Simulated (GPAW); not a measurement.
AgI:

```xyz
2
Lattice="0.0000 3.2365 3.2365 3.2365 0.0000 3.2365 3.2365 3.2365 0.0000" Properties=species:S:1:pos:R:3 pbc="T T T"
I     4.8548    4.8548    4.8548
Ag    0.0000    0.0000    0.0000
```

Measurements of this composition are mostly on another form, of space group No. 229.

Base run:

* Program: GPAW 26.7.0
* Functional: PBE
* Potentials or basis: GPAW PAW data sets (gpaw-data 1.2.1)
* Cutoff: 600 eV
* Basis: pw
* k mesh: 7 × 7 × 7
* Occupations: fermi-dirac, width 0.05 eV
* Spin: no spin polarisation
* Hubbard terms: Ag d U = 2 eV

Its results: band gap on the k mesh 1.61 eV, direct; pressure 3.0 GPa.

Question: The run is repeated on the same cell with these changes: hubbard terms from Ag d U = 2 eV to Ag d U = 8 eV. What comes out?

Answer: Band gap on the k mesh 2.27 eV, direct; pressure 4.2 GPa.

Caveats: spin-orbit coupling is left out, which moves the levels of the heavy elements.

Of two timed runs behind this (inputs of 2 atoms), the shorter needed 62 s of wall time and the longer 63 s, on one thread of Arm Neoverse V1. The hosts were shared, so the times are rough.
